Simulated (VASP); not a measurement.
Input of a VASP 6.6.1 run:

File INCAR:

```
AGGAC = 0.0 ; ALGO = Normal
EDIFF = 1E-7 ; EDIFFG = -0.005
ENCUT = 600 ; GGA = OR
IBRION = 2 ; ISIF = 3
ISMEAR = -1 ; LASPH = True
LCHARG = False ; LREAL = False
LUSE_VDW = True ; LWAVE = False
NELM = 60 ; NSW = 60
PREC = Accurate ; SIGMA = 0.05
```

The input KPOINTS:

```
k-points
0
Gamma
  7 7 4
```

Contents of POSCAR:

```
Mg3Sb2
1.0
    4.5820000000      0.0000000000      0.0000000000
   -2.2910000000      3.9681284001      0.0000000000
    0.0000000000      0.0000000000      7.2440000000
Sb Mg
2 3
Direct
    0.6666666667      0.3333333333      0.7650000000
    0.3333333333      0.6666666667      0.2350000000
    0.0000000000      0.0000000000      0.0000000000
    0.6666666667      0.3333333333      0.3700000000
    0.3333333333      0.6666666667      0.6300000000
```

Potentials or basis: VASP PAW PBE potentials, release 64 (Sb, Mg).

Run with:

```bash
$ cat potpaw_PBE.64/Sb/POTCAR potpaw_PBE.64/Mg/POTCAR > POTCAR
$ mpirun -np 1 vasp_std > vasp.out
```

(1) What does it give for the band gap on the k mesh?

(2) What does it give for the relaxed cell?

(3) Estimate the space group after relaxing (to 0.05 Å).

## Answers

(1) 0.28 eV, indirect (least direct gap 1.09 eV).

(2) a = 4.600 Å, b = 4.600 Å, c = 7.307 Å, α = 90.00°, β = 90.00°, γ = 120.00°.

(3) P-3m1 (No. 164).

Caveat: spin-orbit coupling is left out, which moves the levels of the heavy elements; an odd mesh through Γ misses points on the zone boundary, where band edges often lie.

Run time: the optPBE-vdW cell relaxation behind this (5 atoms in its input) took 17 min on one MPI rank of Intel Xeon Platinum 8375C (Ice Lake). The host was shared with other jobs.
